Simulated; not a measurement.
## NaCrO2 under changes of volume

One of the cells (10.175 Å³/atom); the others are scaled copies at fixed shape and fractional positions:

```
Cr Na O
1.0
     1.49540    0.86337    5.25411
    -1.49540    0.86337    5.25411
     0.00000   -1.72674    5.25411
Cr Na O
1 1 2
Direct
  0.00000 0.00000 0.00000
  0.50000 0.50000 0.50000
  0.73280 0.73280 0.73280
  0.26720 0.26720 0.26720
```

The cell is a database's computed one.

```yaml
Program: an electronic-structure code
Functional: PBE
Potentials_or_basis: built-in PAW
Cutoff: "420 eV (not typed: the program's choice for these potentials)"
k_mesh: 10 × 10 × 10
Occupations: fermi-dirac, width 0.05 eV
Spin: collinear spin, ferromagnetic start
Starting_moments: "[3.0, 0.0, 0.0, 0.0] μB"
```

| volume (Å³/atom) | energy over the lowest point (meV/atom) | pressure (GPa) | gap on the mesh (eV) | largest force (eV/Å) |
| --- | --- | --- | --- | --- |
| 9.565 | ? | ? | ? | ? |
| 9.768 | 23.66 | 12.0 | 1.20 | 0.310 |
| 9.972 | 11.03 | 7.9 | 1.27 | 0.128 |
| 10.175 | 3.32 | 4.3 | 1.33 | 0.040 |
| 10.379 | 0.00 | 1.0 | 1.39 | 0.194 |
| 10.582 | 0.65 | -2.0 | 1.45 | 0.336 |
| 10.786 | 4.85 | -4.6 | 1.50 | 0.467 |

Problem. What does the run at 9.565 Å³/atom give?

Solution. Energy over the lowest point 41.77 meV/atom; pressure 16.6 GPa; gap on the mesh 1.13 eV; largest force 0.508 eV/Å.

Worked out: A Birch-Murnaghan fit of order 3 (a polynomial in V^(-2/3)) to the other rows has its minimum at 10.45 Å³/atom with B0 = V·E''(V) = 154 GPa and B' = 4.4 at fixed shape and positions, which overstates the stiffness. It gives 41.68 meV/atom at 9.565 Å³/atom, against the run's 41.77, and -dE/dV = 16.5 GPa, against 16.6. A straight line through the other rows of the gap, of slope 3.03 eV per unit of ln V, extrapolates to 1.14 eV, against the run's 1.13.

Energies are extrapolated to zero smearing.

Caveats: a cell with one magnetic atom can't hold antiferromagnetic order, which such compounds often take.

A mesh can miss the band edges.

Cost: 7 timed runs behind this (PBE single point; inputs of 4 atoms) took 11 to 16 s of wall time each (median 12 s), on one thread of Intel Xeon at 2.3 GHz. Launch command: `dft run input.yaml --threads 1 --pin off --max-ram 3584MiB --backend cpu --events-out ev --progress --plain --runs-dir out`. The hosts were shared, and the program was a development build.
